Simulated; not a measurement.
Sr₂Si — ⁸⁷Sr nuclear quadrupole resonance

Cell: a structure deposited in the COD, atoms as given.

Space group Pnma (No. 62); a = 8.1300, b = 5.1600, c = 9.5400 Å.

```
site  Wyckoff  site symmetry       x       y       z
 Sr1       4c            .m.  0.8470  0.2500  0.0770
 Sr5       4c            .m.  0.9810  0.2500  0.6750
  Si       4c            .m.  0.2460  0.2500  0.1030
```

One atom of each set is listed.

All values are calculated (DFT, PBE, plane waves and PAW, scalar-relativistic, 420 eV cutoff, Γ-centred 4×6×3 k-points, Fermi–Dirac smearing 0.02 eV), not measured.

⁸⁷Sr: I = 9/2, Q = 305.0 mb (year-2017 value). Static lattice, zero field.

Sites with a gradient: Sr1 (4 atoms; 4 Si at 3.16–3.25 Å); Sr5 (4 atoms; 3 Si at 3.27–3.47 Å; also 5 Sr at 3.77–3.83 Å, 2 Si at 3.81 Å).

Task: The simulated spectrum has lines at 1.14, 1.36, 1.57, 1.82, 2.09, 2.80, 2.87, 2.93, 3.74 MHz. Sort them into the sets that belong together, and say which site each set most likely comes from.

Result: For I = 9/2 and η = 0 the lines are |C_Q|/24 times 1, 2, 3 and 4; η shifts the lowest up most. At large η the states mix, and weaker lines appear at sums of the main ones; lines under 5 % of the strongest are left out. Sr1: 1.14, 1.82, 2.80, 3.74 MHz (|C_Q| = 22.5 MHz, η = 0.16). Sr5: 1.36, 1.57, 2.09, 2.87, 2.93 MHz (|C_Q| = 17.5 MHz, η = 0.48).

The sites follow from the calculation. Like point charges on the first shell alone (each adding as 1/d³) would put Sr5 above Sr1: the covalent part of each bond and the atoms beyond the first shell count as well.

Without spin–orbit coupling (the program notes it for Sr) the gradients can shift by some per cent, and by up to a factor of two, as the program warns. With a gap of 0.4 eV on this mesh, the gradients can still move by some per cent as the k-mesh gets denser.

The run took 46 s of wall time (46 s of CPU time) and 0.81 GiB at its peak, on 1 thread of Intel Xeon Platinum 8259CL CPU @ 2.50GHz (Skylake/Cascade Lake) (x86_64; 44 cores open to the job, memory cap 2.5 GiB, no GPU), a shared host with a load of 0.5 a core.
